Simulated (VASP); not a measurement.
Runs of VASP 6.6.1 on Sr3SnO. Symmetry: Pm-3m, No. 221, cubic system. The conventional cell has a = 5.120 Å, b = 5.120 Å, c = 5.120 Å, α = 90.00°, β = 90.00°, γ = 90.00°. Around Sn (site symmetry m-3m) lie 12 Sr at 3.62 Å. Sr (site symmetry 4/mmm) has 2 O at 2.56 Å as nearest neighbours. Around O (site symmetry m-3m) lie 6 Sr at 2.56 Å. 

| task | potentials or basis | cell | cutoff (eV) | smearing | gap on the mesh (eV) | pressure (GPa) | relaxed volume (Å³/atom) |
| --- | --- | --- | --- | --- | --- | --- | --- |
| relaxation of cell and atoms | VASP PAW PBE potentials, release 64 (Sn_d, Sr_sv, O) | relaxed | 600 | fermi-dirac 0.05 eV | none | 0.0 | (a) |
| single point | VASP PAW PBE potentials, release 64 (Sn_d, Sr_sv, O) | as given | 520 | gaussian 0.015 eV | none | 1.6 | - |
| relaxation of cell and atoms | VASP PAW PBE potentials, release 64 (Sn, Sr_sv, O) | relaxed | 580 | fermi-dirac 0.05 eV | none | 0.0 | 27.83 |
| band structure | VASP PAW PBE potentials, release 64 (Sn, Sr_sv, O) | as given | 500 | fermi-dirac 0.05 eV | - | 1.7 | - |
| relaxation of cell and atoms | VASP PAW PBE potentials, release 64 (Sn_d_GW, Sr_sv_GW, O_GW) | relaxed | 680 | fermi-dirac 0.05 eV | none | 0.0 | 27.67 |
| band structure | VASP PAW PBE potentials, release 64 (Sn_d_GW, Sr_sv_GW, O_GW) | as given | 550 | fermi-dirac 0.05 eV | - | (b) | - |

Alike in all rows: level PBE; no spin polarisation; k mesh 5 × 5 × 5.

**Question.** Estimate the missing entries.

**Answer.** (a) 27.78; (b) 1.4.

Caveats: spin-orbit coupling is left out, which moves the levels of the heavy elements (some runs).

A k mesh can miss the band edges, and the runs leave out spin-orbit coupling on Sn, Sr.

A gap of «none» marks a metal or a gap under the smearing width.

The runs don't all hold the same shells in valence.

Wall times with 5 atoms in the input: PBE single point, 38 s; PBE cell relaxation (3 runs), 2 to 4.7 min each; PBE band structure (2 runs), 1.9 to 4.8 min each. They ran on one MPI rank of Intel Xeon Platinum 8259CL (Skylake/Cascade Lake). Launch command: `mpirun -np 1 vasp_std > vasp.out`. Each time covers all that its run computed. The hosts were shared, so the times are rough.
